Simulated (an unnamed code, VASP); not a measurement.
One calculation of CsH, two programs

INCAR

```
SYSTEM = CsH
PREC = Accurate
ENCUT = 520
EDIFF = 1E-7
ISMEAR = -1
SIGMA = 0.05
LREAL = .FALSE.
LASPH = .TRUE.
NELM = 100
ALGO = Normal
ISIF = 2
LWAVE = .FALSE.
LCHARG = .FALSE.
GGA = PS
NBANDS = 12
```

Contents of KPOINTS:

```
Automatic mesh
0
G
  7 7 7
  0 0 0
```

File POSCAR:

```
CsH
1.0
    0.0000000000      3.2091131981      3.2091131981
    3.2091131981      0.0000000000      3.2091131981
    3.2091131981      3.2091131981      0.0000000000
Cs H
1 1
Direct
    0.0000000000      0.0000000000      0.0000000000
    0.5000000000      0.5000000000      0.5000000000
```

File input.yaml:

```yaml
crystal:
  lattice:
    - [0.0, 3.2091131981, 3.2091131981]
    - [3.2091131981, 0.0, 3.2091131981]
    - [3.2091131981, 3.2091131981, 0.0]
  atoms:
    - { symbol: Cs, position: [0.0, 0.0, 0.0] }
    - { symbol: H, position: [0.5, 0.5, 0.5] }
hamiltonian:
  xc: pbesol
  pseudopotentials: { kind: paw }
kpoints:
  mp_grid: { grid: [7, 7, 7] }
scf:
  occupations: { method: fermi_dirac, width: 0.05 }
output:
  forces: true
  stress: true
  eigenvalues: true
  write_density: true
  write_potential: true
  elf: true
  volumetric_format: npy
```

Change from the starting cell: volume scaled by 1.02.

Alike in both runs: task single point; functional PBEsol; k mesh 7 × 7 × 7; occupations fermi-dirac, width 0.05 eV; no spin polarisation.

|  | VASP | unnamed code |
| --- | --- | --- |
| version | VASP 6.6.1 | unnamed code |
| potentials or method | VASP PAW PBE potentials, release 64 (Cs_sv, H) | unnamed-code PAW |
| plane-wave cutoff (eV) | 520 | 420 |
| valence electrons in the cell | 10 | 10 |

The unnamed code gave:

```
gap on the k mesh at the Fermi level (eV) : 2.43
least direct gap on the mesh (eV)         : 2.43
pressure (GPa)                            : -0.7
```

Task: What did VASP give for the same quantities?

Result: gap on the k mesh at the Fermi level (eV): 2.42; least direct gap on the mesh (eV): 2.42; pressure (GPa): -0.7.

Caveats: spin-orbit coupling is left out, which moves the levels of the heavy elements; the PAW data sets were made with another functional, which shifts forces and pressure a little (VASP); an odd mesh through Γ misses points on the zone boundary, where band edges often lie (VASP); odd divisions of the mesh miss points on the zone boundary, where band edges often lie, so the gap on the mesh can be too wide (unnamed code); the PAW data sets come from PBE, with cores solved anew for the run's functional, which leaves a small shift of forces and pressure (unnamed code).

Cost of the runs:

|  | VASP | unnamed code |
| --- | --- | --- |
| wall time | not given | 0.77 s |
| run on | 1 core | 2 threads |
| processor | Intel Xeon Platinum 8375C (Ice Lake) | Arm Neoverse V2 |
| launch command | `mpirun -np 1 vasp_std > vasp.out` | `dft run input.yaml --threads 2 --pin off --max-ram 5632MiB --backend cpu --events-out ev --progress --plain --runs-dir out` |

Each time is that of a single run on a shared host, so it is rough. A time includes anything else that the run computed. The unnamed code was a development build.
